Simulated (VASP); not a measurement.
A run of VASP 6.6.1 is set up as follows.

The input INCAR:

```
SYSTEM = MgScAlO4
PREC = Accurate ; ENCUT = 560
EDIFF = 1E-6 ; ISMEAR = -1
SIGMA = 0.05 ; LREAL = .FALSE.
LASPH = .TRUE. ; NELM = 80
ALGO = Normal ; ISIF = 3
LWAVE = .FALSE. ; LCHARG = .FALSE.
GGA = PS ; IBRION = 2
NSW = 60 ; EDIFFG = -0.01
PSTRESS = 100 ; KPAR = 4
```

Contents of KPOINTS:

```
regular mesh
0
G
  6 6 6
  0 0 0
```

POSCAR

```
MgScAlO4                                
1.0
    1.6066037370      0.9275731000      8.1966638013
   -1.6066037370      0.9275731000      8.1966638013
   -0.0000000000     -1.8551462002      8.1966638013
  Mg              Sc              Al              O             
     1     1     1     4
Direct
     0.7827121274591702    0.7827121274591702    0.7827121274591701
     0.9956756131075263    0.9956756131075263    0.9956756131075261
     0.2132110113356261    0.2132110113356261    0.2132110113356261
     0.8791463445773220    0.8791463445773220    0.8791463445773220
     0.1376896497086795    0.1376896497086795    0.1376896497086798
     0.7033153468515829    0.7033153468515829    0.7033153468515828
     0.2879465669600839    0.2879465669600839    0.2879465669600839
```

Potentials or basis: VASP PAW PBE potentials, release 64 (Mg, Sc_sv, Al, O).

Launch:

```sh
$ cat potpaw_PBE.64/Mg/POTCAR potpaw_PBE.64/Sc_sv/POTCAR potpaw_PBE.64/Al/POTCAR potpaw_PBE.64/O/POTCAR > POTCAR
$ mpirun -np 4 vasp_std > vasp.out
```

(1) Predict the relaxed volume.

(2) What does it give for the band gap on the k mesh?

(3) Estimate the space group after relaxing (to 0.05 Å).

Answers

(1) 10.22 Å³/atom.

(2) 4.62 eV, direct.

(3) R3m (No. 160).

Caveat: the cell is relaxed towards a set pressure, so the enthalpy falls and the energy may rise; the PAW data sets were made with another functional, which shifts forces and pressure a little.

The PBEsol cell relaxation behind this (7 atoms in its input) took 17 min of wall time on 4 MPI ranks of Intel Xeon Platinum 8488C (Sapphire Rapids). The host was shared with other jobs, which can slow a run.
